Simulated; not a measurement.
Start of a relaxation, N put at a top Al site (ScAl, Pm-3m (No. 221), (1 0 0) face):

```
CELL_PARAMETERS angstrom
3.37910 0.00000 0.00000
0.00000 3.37910 0.00000
0.00000 0.00000 27.44775
ATOMIC_POSITIONS crystal
Sc 0.50000 0.50000 0.30968
Al 0.00000 0.00000 0.37123
Sc 0.50000 0.50000 0.43279
Al 0.00000 0.00000 0.49468
Sc 0.50000 0.50000 0.55695
Al 0.00000 0.00000 0.61334
N 0.00000 0.00000 0.68329
```

These are results of an electronic-structure code, DFT PBE, scalar-relativistic, plane waves, PAW, not measurements. Plane waves to 420 eV, a k mesh through Γ of 9×9×1 on the computed 7-atom cell and Gaussian smearing (0.10 eV); no spin polarisation. A dipole correction removes the field between periodic images along c.

Atoms 1, 2, 3 (counted from 1) are held. The cell is fixed. Force threshold 0.03 eV/Å.

(1) Where does it end?

The end is the local minimum or symmetric point that this start leads to.

Spin polarisation was left out, and a magnetic state may lie lower.

Answers

(1) The energy falls by 0.222 eV in 5 steps, to:

```
CELL_PARAMETERS angstrom
3.37910 0.00000 0.00000
0.00000 3.37910 0.00000
0.00000 0.00000 27.44775
ATOMIC_POSITIONS crystal
Sc 0.50000 0.50000 0.30968
Al 0.00000 0.00000 0.37123
Sc 0.50000 0.50000 0.43279
Al 0.00000 0.00000 0.49424
Sc 0.50000 0.50000 0.55805
Al 0.00000 0.00000 0.62692
N 0.00000 0.00000 0.69261
```

Cost: 1 run of about 2.3 core-minutes, on Intel Xeon Processor @ 2.50GHz (Skylake/Cascade Lake) (shared hosts).